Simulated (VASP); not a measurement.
# EuO (Fm-3m) in VASP: notebook

EuO is run at these levels: PBEsol+U; tasks: single point, relaxation of cell and atoms.

Program: VASP 6.6.1. These are calculated values, not measurements. Logs are shortened: lines on timing, memory, paths and dates and some standing lists are left out, and cuts for length are marked.

**Measured values to compare with.**

A printed reference work, monograph reports, for a bulk crystal of EuO at 300 K: band gap 1.115 eV (optical).

The results are compared with them further down.

## 1. The cell of the first run

The structure is cubic, space group Fm-3m (No. 225). The conventional cell has a = 5.084 Å, b = 5.084 Å, c = 5.084 Å, α = 90.00°, β = 90.00°, γ = 90.00°. Eu (site symmetry m-3m) has 6 O at 2.54 Å within 3.4 Å. O (site symmetry m-3m) has 6 Eu at 2.54 Å within 3.4 Å.

## 2. Single point, PBEsol+U, collinear spin, ferromagnetic start

File INCAR:

```
PREC = Accurate ; ENCUT = 520
EDIFF = 1E-6 ; ISMEAR = 0
SIGMA = 0.1 ; LREAL = F
LASPH = T ; NELM = 150
ALGO = Normal ; ISIF = 2
LWAVE = F ; LCHARG = F
ISPIN = 2 ; MAGMOM = -7.4 0
LORBIT = 11 ; LMAXMIX = 6
LDAU = T ; LDAUTYPE = 2
LDAUL = 3 -1 ; LDAUU = 6 0
LDAUJ = 0 0 ; LDAUPRINT = 1
GGA = PS ; NBANDS = 22
```

File KPOINTS:

```
regular mesh
0
Gamma
  14 14 14
```

File POSCAR:

```
EuO
1.0
    0.0000000000      2.5418012370      2.5418012370
    2.5418012370      0.0000000000      2.5418012370
    2.5418012370      2.5418012370      0.0000000000
Eu O
1 1
Direct
    0.0000000000      0.0000000000      0.0000000000
    0.5000000000      0.5000000000      0.5000000000
```

Potentials or basis: VASP PAW PBE potentials, release 64 (Eu, O).

Launch:

```sh
$ cat potpaw_PBE.64/Eu/POTCAR potpaw_PBE.64/O/POTCAR > POTCAR
$ mpirun -np 1 vasp_std > vasp.out
```

OUTCAR:

```text
PREC = Accurate
   ENCUT = 520
   EDIFF = 1E-6
   ISMEAR = 0
   LREAL = F
   LASPH = T
   NELM = 150
   ISIF = 2
   ISPIN = 2
   LORBIT = 11
   GGA = PS

 ion  position               nearest neighbor table
   1  0.000  0.000  0.000-   2 2.54   2 2.54   2 2.54   2 2.54   2 2.54   2 2.54
   2  0.500  0.500  0.500-   1 2.54   1 2.54   1 2.54   1 2.54   1 2.54   1 2.54

  LATTYP: Found a face centered cubic cell.
 ALAT       =     5.0836024740

  Lattice vectors:

 A1 = (   0.0000000000,   2.5418012370,   2.5418012370)
 A2 = (   2.5418012370,   0.0000000000,   2.5418012370)
 A3 = (   2.5418012370,   2.5418012370,   0.0000000000)

Analysis of symmetry for initial positions (statically):
=====================================================================
 Subroutine PRICEL returns:
 Original cell was already a primitive cell.

 Routine SETGRP: Setting up the symmetry group for a
 face centered cubic supercell.

 Subroutine GETGRP returns: Found 48 space group operations
 (whereof 48 operations were pure point group operations)
 out of a pool of 48 trial point group operations.

The static configuration has the point symmetry O_h .

Analysis of symmetry for dynamics (positions and initial velocities):
=====================================================================
 Subroutine PRICEL returns:
 Original cell was already a primitive cell.

 Routine SETGRP: Setting up the symmetry group for a
 face centered cubic supercell.

 Subroutine GETGRP returns: Found 48 space group operations
 (whereof 48 operations were pure point group operations)
 out of a pool of 48 trial point group operations.

The dynamic configuration has the point symmetry O_h .

Analysis of structural, dynamic, and magnetic symmetry:
=====================================================================
[... 186 lines left out ...]
  o =  0.9686  v =  0.0000  0.0000  0.0000  0.0000  0.0000  0.0000  0.0000 -0.0567 -0.0000 -0.0439 -0.0386 -0.6103 -0.0000  0.7879      0.0000  0.0000  0.0000  0.0000  0.0000  0.0000  0.0000  0.0000  0.0000  0.0000  0.0000  0.0000  0.0000  0.0000
  o =  0.9686  v =  0.0000  0.0000  0.0000  0.0000  0.0000  0.0000  0.0000  0.7884  0.0000  0.6107  0.0123 -0.0442  0.0000  0.0571      0.0000  0.0000  0.0000  0.0000  0.0000  0.0000  0.0000  0.0000  0.0000  0.0000  0.0000  0.0000  0.0000  0.0000
  o =  0.9686  v =  0.0000  0.0000  0.0000  0.0000  0.0000  0.0000  0.0000  0.0119  0.0000  0.0092 -0.9992  0.0230  0.0000 -0.0297      0.0000  0.0000  0.0000  0.0000  0.0000  0.0000  0.0000  0.0000  0.0000  0.0000  0.0000  0.0000  0.0000  0.0000
  o =  0.9729  v =  0.0000  0.0000  0.0000  0.0000  0.0000  0.0000  0.0000  0.0009 -0.0000 -0.0011  0.0000 -0.0095  0.9999 -0.0074      0.0000  0.0000  0.0000  0.0000  0.0000  0.0000  0.0000  0.0000  0.0000  0.0000  0.0000  0.0000  0.0000  0.0000
  o =  0.9729  v =  0.0000  0.0000  0.0000  0.0000  0.0000  0.0000  0.0000 -0.6124  0.0000  0.7906  0.0000 -0.0020  0.0014 -0.0015      0.0000  0.0000  0.0000  0.0000  0.0000  0.0000  0.0000  0.0000  0.0000  0.0000  0.0000  0.0000  0.0000  0.0000
  o =  0.9729  v =  0.0000  0.0000  0.0000  0.0000  0.0000  0.0000  0.0000 -0.0015  0.0000  0.0020 -0.0000  0.7905  0.0120  0.6123      0.0000  0.0000  0.0000  0.0000  0.0000  0.0000  0.0000  0.0000  0.0000  0.0000  0.0000  0.0000  0.0000  0.0000

 number of electron      22.9999992 magnetization      -6.9999884

 Free energy of the ion-electron system (eV)
  ---------------------------------------------------
  ext. energy  EPLUGINS =         0.00000000
  ---------------------------------------------------
  free energy    TOTEN  =       -21.76489330 eV

  energy without entropy =      -21.76432528  energy(sigma->0) =      -21.76460929

 E-fermi :   3.7909     XC(G=0): -11.2148

 val. band max:        3.7748171002   @ k =   0.0000   0.0000   0.0000
 cond. band min:       3.8919844024   @ k =   0.5000   0.4286   0.0000
 fundamental gap:      0.1171673022
 Fermi energy:         3.7909174308

 spin component 1

 k-point     1 :       0.0000    0.0000    0.0000
  band No.  band energies     occupation
      1     -32.8660      1.00000
      2     -14.0522      1.00000
      3     -12.1259      1.00000
      4     -12.1259      1.00000
      5     -12.1259      1.00000
      6       1.0009      1.00000
[... 1193 lines left out ...]
     21      11.2792      0.00000
     22      17.3290      0.00000

 [... further k-points ...]

------------------------ aborting loop because EDIFF is reached ----------------------------------------

  FORCE on cell =-STRESS in cart. coord.  units (eV):
  Direction    XX          YY          ZZ          XY          YZ          ZX
  --------------------------------------------------------------------------------------
  -------------------------------------------------------------------------------------
  Total       -0.1440264     -0.1440264     -0.1440264      0.0000000     -0.0000000      0.0000000
  in kB       -7.0258350     -7.0258350     -7.0258350      0.0000000     -0.0000000      0.0000000
  external PRESSURE =      -7.0258350 kB  Pullay stress =       0.0000000 kB

 VOLUME and BASIS-vectors are now :
 -----------------------------------------------------------------------------
  energy-cutoff  :      520.00
  volume of cell :       32.84
      direct lattice vectors                 reciprocal lattice vectors
     0.000000000  2.541801237  2.541801237    -0.196710896  0.196710896  0.196710896
     2.541801237  0.000000000  2.541801237     0.196710896 -0.196710896  0.196710896
     2.541801237  2.541801237  0.000000000     0.196710896  0.196710896 -0.196710896

 POSITION                                       TOTAL-FORCE (eV/Angst)
 -----------------------------------------------------------------------------------
      0.00000      0.00000      0.00000         0.000000      0.000000     -0.000000
      2.54180      2.54180      2.54180         0.000000      0.000000      0.000000
 -----------------------------------------------------------------------------------
    total drift:                                0.000000      0.000000      0.000000

  FREE ENERGIE OF THE ION-ELECTRON SYSTEM (eV)
  ---------------------------------------------------
  free  energy   TOTEN  =       -21.7648932997 eV

  energy  without entropy=      -21.7643252799  energy(sigma->0) =      -21.76460929

 total charge

# of ion       s       p       d       f       tot
--------------------------------------------------
    1        2.030   5.772   0.333   6.794  14.929
    2        1.551   3.396   0.000   0.000   4.947
--------------------------------------------------
tot          3.582   9.167   0.333   6.794  19.876

 magnetization (x)

# of ion       s       p       d       f       tot
--------------------------------------------------
    1        0.011   0.099  -0.083  -6.757  -6.729
    2        0.006   0.098   0.000   0.000   0.104
--------------------------------------------------
tot          0.017   0.198  -0.083  -6.757  -6.625
```

Run time: 99 s. Hardware: 1 thread of Intel Xeon 6975P-C (Granite Rapids), shared host; peak memory 0.27 GiB.

Results:

| Property | Result |
| --- | --- |
| Free energy | -21.7649 eV |
| Pressure | -0.7 GPa |
| Band gap on the k mesh | zero (filled and empty bands overlap) |
| Net moment | -7.00 μB per cell |
| Site moments | Eu -6.73; O +0.10 μB |
| Valence electrons inside the program's atomic spheres | Eu 14.93; O 4.95 |

Eigenvalues of the final occupation matrices:
```tsv
site	spin	trace	eigenvalues
site 1 f	1	0.02	0.00 0.00 0.00 0.00 0.01 0.01 0.01
site 1 f	2	6.78	0.96 0.97 0.97 0.97 0.97 0.97 0.97
```

Caveat: the PAW data sets were made with another functional, which shifts forces and pressure a little; spin-orbit coupling is left out, which moves the levels of the heavy elements; a cell with one magnetic atom can't hold antiferromagnetic order, which such compounds often take. The state reached can hang on the start; a lower one may exist.

## 3. Relaxation of cell and atoms, PBEsol+U, collinear spin, ferromagnetic start

File INCAR:

```
SYSTEM = EuO
PREC = Accurate
ENCUT = 600
EDIFF = 1E-7
ISMEAR = 0
SIGMA = 0.1
LREAL = .FALSE.
LASPH = .TRUE.
NELM = 150
ALGO = Normal
ISIF = 3
LWAVE = .FALSE.
LCHARG = .FALSE.
ISPIN = 2
MAGMOM = -7.4 0
LORBIT = 11
LMAXMIX = 6
LDAU = .TRUE.
LDAUTYPE = 2
LDAUL = 3 -1
LDAUU = 6 0
LDAUJ = 0 0
LDAUPRINT = 1
GGA = PS
IBRION = 2
NSW = 100
EDIFFG = -0.005
```

File KPOINTS:

```
Automatic mesh
0
G
  14 14 14
  0 0 0
```

POSCAR is that of step 2.

Potentials or basis: VASP PAW PBE potentials, release 64 (Eu, O).

Launch:

```sh
$ cat potpaw_PBE.64/Eu/POTCAR potpaw_PBE.64/O/POTCAR > POTCAR
$ mpirun -np 1 vasp_std > vasp.out
```

Run time: 5.8 min. Hardware: 1 thread of Intel Xeon 6975P-C (Granite Rapids), shared host; peak memory 0.31 GiB.

The run converged. Its results:

```
Free energy                                           : -21.7681 eV
Relaxed volume                                        : 16.30 Å³/atom
Relaxed cell                                          : a = 3.585 Å, b = 3.585 Å, c = 3.585 Å, α = 60.00°, β = 60.00°, γ = 60.00°
Space group after relaxing (to 0.1 Å)                 : Fm-3m (No. 225)
Energy gained by relaxing                             : 0.3 meV/atom
Ionic steps                                           : 3
Pressure after relaxing                               : 0.0 GPa
Band gap on the k mesh                                : zero (filled and empty bands overlap)
Net moment                                            : -7.00 μB per cell
Site moments                                          : Eu -6.73; O +0.10 μB
Valence electrons inside the program's atomic spheres : Eu 14.93; O 4.95
```

The path:
| step | energy change (eV) | largest force (eV/Å) | pressure (GPa) | volume (Å³) |
| --- | --- | --- | --- | --- |
| 1 | 0.0000 | 0.0000 | -0.71 | 32.84 |
| 2 | -0.0005 | 0.0000 | 0.29 | 32.50 |
| 3 | -0.0006 | 0.0000 | 0.01 | 32.59 |

Final structure:
```yaml
crystal:
  lattice:
    - [0.00000, 2.53532, 2.53532]
    - [2.53532, 0.00000, 2.53532]
    - [2.53532, 2.53532, 0.00000]
  atoms:
    - { symbol: Eu, position: [0.00000, 0.00000, 0.00000] }
    - { symbol: O, position: [0.50000, 0.50000, 0.50000] }
```

Levels at points of the mesh, in eV from the Fermi level:
Spin up:
```csv
k point,band 4,band 5,band 6,band 7,band 8,band 9,band 10,band 11,band 12,band 13
"(0.00, 0.00, 0.00)",-15.91,-15.91,-2.81,-2.81,-2.81,1.71,3.74,3.74,3.74,6.21
"(0.50, 0.00, 0.00)",-16.02,-14.86,-5.02,-4.06,-4.06,4.09,6.37,6.76,6.76,8.93
"(0.50, 0.50, 0.00)",-16.43,-16.43,-2.78,-2.73,-2.73,0.53,5.66,7.82,8.39,9.34
```
Spin down:
```tsv
k point	band 12	band 13	band 14	band 15	band 16	band 17	band 18	band 19
(0.00, 0.00, 0.00)	-0.56	-0.01	-0.01	-0.01	0.85	2.74	2.74	2.74
(0.50, 0.00, 0.00)	-0.59	-0.59	-0.55	-0.55	3.44	5.70	5.70	6.00
(0.50, 0.50, 0.00)	-0.68	-0.55	-0.39	-0.19	-0.19	4.75	7.14	7.89
```

Eigenvalues of the final occupation matrices:
```tsv
site	spin	trace	eigenvalues
site 1 f	1	0.02	0.00 0.00 0.00 0.00 0.01 0.01 0.01
site 1 f	2	6.78	0.96 0.97 0.97 0.97 0.97 0.97 0.97
```

Caveat: the PAW data sets were made with another functional, which shifts forces and pressure a little; spin-orbit coupling is left out, which moves the levels of the heavy elements; a cell with one magnetic atom can't hold antiferromagnetic order, which such compounds often take.

## 4. Against experiment

Step 2. Against the measured gap of EuO, 1.115 eV (optical; 300 K; a printed reference work, monograph), the calculated 0.00 eV is off by -1.11 eV. So large a miss can be the level of theory's own, or it may mean another phase, state or a wrong row. Spin-orbit coupling on Eu is left out. The value is that of PBEsol+U on a finite k mesh, which can miss the band edges, without temperature or zero-point motion. The run's magnetic order (collinear spin, ferromagnetic start) needn't be the measured crystal's.

The gap in the log of VASP goes by the Fermi energy; the results here count the filled bands.